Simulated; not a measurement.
**Debugging a calculation of HgTe**

Intended: HgTe, PBE, plane waves and PAW. The input: Its settings were carried over from an input for a code that works in rydberg.

```yaml
crystal:
  lattice:
    - [4.6554375016, 0.0, 0.0]
    - [-2.3277187508, 4.0317271421, 0.0]
    - [0.0, 0.0, 10.42318864]
  atoms:
    - { symbol: Hg, position: [0.31614153, 0.31614153, 0.0] }
    - { symbol: Hg, position: [0.0, 0.68385847, 0.6666666667] }
    - { symbol: Hg, position: [0.68385847, 0.0, 0.3333333333] }
    - { symbol: Te, position: [0.48557095, 0.48557095, 0.5] }
    - { symbol: Te, position: [0.0, 0.51442905, 0.1666666667] }
    - { symbol: Te, position: [0.51442905, 0.0, 0.8333333333] }
basis:
  ecutwfc: 25
kpoints:
  mp_grid: { grid: [6, 6, 4] }
hamiltonian:
  xc: pbe
scf:
  occupations: { method: gaussian, width: 0.02 }
  max_iter: 78
output:
  forces: true
  stress: true
  eigenvalues: true
```

Command:

```bash
dft run input.yaml --threads 1 --pin off --max-ram 2560MiB --backend cpu --events-out ev --progress --plain --runs-dir out
```

Output, shortened:

```text
Error: inconsistent input (basis.ecutwfc, kpoints): the smallest per-k basis holds n_pw = 44 plane waves (k-point 2, counted from 0 among those solved) but the deck needs at least 55 band(s) per channel, and no run solves more bands than the smallest per-k basis has plane waves; raise basis.ecutwfc until the smallest per-k basis, which caps the automatic band count, holds at least 55 plane waves
```

**Question.** Name the fault and the cure.

**Answer.** The fault is a cutoff meant in rydberg typed as eV. A bare number is read in eV; 1 Ry is 13.606 eV. The cure is a cutoff in eV, here the recommended one.

Mended input, as a difference (which also takes the iteration limit of the reference run):

```diff
 basis:
-  ecutwfc: 25
+  ecutwfc: 420
 scf:
-  max_iter: 78
```

The mended run converges, with a largest force of 0.145 eV/Å, a pressure of 1.05 GPa.

Time of the mended run: 78 s on 1 thread of AMD EPYC (Zen 3), with other jobs on the host, peak memory 0.54 GiB.

This form isn't the usual stable structure of the compound.